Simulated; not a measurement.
## What moves the field gradients of Th4H15?

Cell of run 1: an entry of the Crystallography Open Database (COD), ions relaxed with PBE at fixed cell.

```xyz
38
Lattice="-4.5550 4.5550 4.5550 4.5550 -4.5550 4.5550 4.5550 4.5550 -4.5550" Properties=species:S:1:pos:R:3 pbc="T T T"
Th    1.8958    1.8958    1.8958
Th   -0.3817    0.3817    4.9367
Th   -1.8958    2.6592    1.8958
Th    4.9367   -0.3817    0.3817
Th    1.8958   -1.8958    2.6592
Th    4.1733    4.1733    4.1733
Th    2.6592    1.8958   -1.8958
Th    0.3817    4.9367   -0.3817
H     3.4116    2.0183    3.6935
H     4.2958    3.4209   -1.4160
H     5.6984    2.5367    3.6935
H     4.8142    1.1341   -1.4160
H    -1.1434    2.5367    5.4165
H    -0.2592    1.1341    1.4160
H     1.1434    2.0183    5.4165
H     0.2592    3.4209    1.4160
H     3.6935    3.4116    2.0183
H    -1.4160    4.2958    3.4209
H     3.6935    5.6984    2.5367
H    -1.4160    4.8142    1.1341
H     5.4165   -1.1434    2.5367
H     1.4160   -0.2592    1.1341
H     5.4165    1.1434    2.0183
H     1.4160    0.2592    3.4209
H     1.1341   -1.4160    4.8142
H     2.0183    3.6935    3.4116
H     3.4209   -1.4160    4.2958
H     2.5367    3.6935    5.6984
H     1.1341    1.4160   -0.2592
H     2.0183    5.4165    1.1434
H     3.4209    1.4160    0.2592
H     2.5367    5.4165   -1.1434
H     3.4162    0.0000    2.2775
H     2.2775    3.4162    0.0000
H     1.1387    0.0000    6.8325
H     6.8325    1.1387    0.0000
H     0.0000    2.2775    3.4162
H     0.0000    6.8325    1.1387
```

Atoms are numbered from 1 in the order listed; like atoms form one site, named after its first atom.

All runs are DFT with the program (plane waves and PAW, scalar-relativistic unless spin–orbit coupling is named, Γ-centred meshes, Fermi–Dirac smearing where given) in this cell.

Run 1: PBE, atoms relaxed; 420 eV, 5×5×5 k-points, smearing 0.05 eV.
Run 2: r2SCAN, at the relaxed atoms; 500 eV, 5×5×5 k-points, smearing 0.05 eV.
Run 3: PBE with spin–orbit coupling, at the relaxed atoms; 420 eV, 5×5×5 k-points, smearing 0.05 eV.

```tsv
run	Th V_zz (η)	H9 V_zz (η)
1	-8.45 (0.00)	-0.48 (0.25)
2	-8.38 (0.00)	-0.48 (0.25)
3	?	?
```

V_zz in 10²¹ V/m²; 2 of the 3 sets of like atoms are followed.

Question: Estimate the row of run 3.

Answer: Th: -8.45 (0.00); H9: -0.47 (0.25). It lies nearest to run 1, from whose tensors on these sites it differs by 0.00 at most (largest principal value of the difference). Taken one at a time, the functional (r2SCAN with its higher cutoff) moves the tensors on these sites by up to 0.08 (largest principal value of the change, on Th), spin–orbit coupling by 0.00.

In runs 1, 2, 3 there is no gap above 0.1 eV, so the gradients can move by 10 % or more with the k-mesh.

Time and hardware: 3 timed runs behind this (inputs of 38 atoms) took 60 s to 6.2 min of wall time each, on one thread of Intel Xeon 6975P-C (Granite Rapids). Launch command: `dft run input.yaml --threads 1 --pin off --max-ram 3072MiB --backend cpu --events-out ev --progress --plain --runs-dir out`. The hosts were shared, so the times are rough. The program was a development build.
